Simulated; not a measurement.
Input and command of a calculation (plane waves; scalar-relativistic PAW potentials unless the input names others):

```yaml
crystal:
  lattice:
    - [3.92304564, 0.0, 0.0]
    - [0.0, 3.92304564, 0.0]
    - [0.0, 0.0, 3.92304564]
  atoms:
    - { symbol: Sn, position: [0.0, 0.0, 0.0] }
    - { symbol: Pd, position: [0.5, 0.5, 0.0] }
    - { symbol: Pd, position: [0.0, 0.5, 0.5] }
    - { symbol: Pd, position: [0.5, 0.0, 0.5] }
basis:
  ecutwfc: 420
kpoints:
  mp_grid: { grid: [10, 10, 10] }
hamiltonian:
  xc: pbesol
scf:
  max_iter: 60
output:
  forces: true
  eigenvalues: true
  stress: true
```

```bash
dft run input.yaml --threads 1 --pin off --max-ram 1331MiB --backend cpu --events-out ev --progress --plain --runs-dir out
```

Task: What will the program do with this input?

Result: The program refuses it, because of no occupation method (scf.occupations: {"method": "gaussian", "width": 0.1} → not typed). With the sound run's settings it is accepted.

Abridged log:
```
Error: YAML parse error: `scf.occupations.method` is required: fixed only where the cell keeps a band gap throughout the run, explicit beside scf.occupations.values (under evaluate: without them), else a smearing such as fermi_dirac (scf.occupations.width is optional; its entry in the input reference gives the default)
```